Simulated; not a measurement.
Cell and atoms are relaxed with the symmetry kept. Start:

```
Zn In O
1.0
     0.00000    4.52758    4.52758
     4.52758    0.00000    4.52758
     4.52758    4.52758    0.00000
Zn In O
2 4 8
Direct
  0.25000 0.25000 0.25000
  0.00000 0.00000 0.00000
  0.62500 0.62500 0.12500
  0.62500 0.12500 0.62500
  0.12500 0.62500 0.62500
  0.62500 0.62500 0.62500
  0.38111 0.38111 0.38111
  0.85669 0.38111 0.38111
  0.38111 0.85669 0.38111
  0.38111 0.38111 0.85669
  0.86889 0.86889 0.39332
  0.86889 0.39332 0.86889
  0.86889 0.86889 0.86889
  0.39332 0.86889 0.86889
```

Computed with an electronic-structure code, DFT PBE, scalar-relativistic, plane waves, PAW.

Plane waves to 420 eV, a k mesh through Γ of 6×6×6 on the computed 14-atom cell and Gaussian smearing (0.02 eV); no spin polarisation.

What does it relax to?

The volume falls by 0.05 Å³/atom to 13.21 Å³/atom, and the energy falls by 0.1 meV/atom. Final structure:
```cif
data_structure
_symmetry_space_group_name_H-M 'Fd-3m:1'
_symmetry_Int_Tables_number 227
_cell_length_a 9.0444
_cell_length_b 9.0444
_cell_length_c 9.0444
_cell_angle_alpha 90.000
_cell_angle_beta 90.000
_cell_angle_gamma 90.000
_cell_volume 739.83
loop_
_atom_site_label
_atom_site_type_symbol
_atom_site_symmetry_multiplicity
_atom_site_Wyckoff_symbol
_atom_site_fract_x
_atom_site_fract_y
_atom_site_fract_z
_atom_site_occupancy
Zn1 Zn 8 b 0.25000 0.75000 0.25000 1
In1 In 16 c 0.87500 0.87500 0.12500 1
O1 O 32 e 0.38112 0.88112 0.38112 1
```

Cost: 1 run of about 2.1 core-minutes, on AMD EPYC (Zen 3) (shared hosts).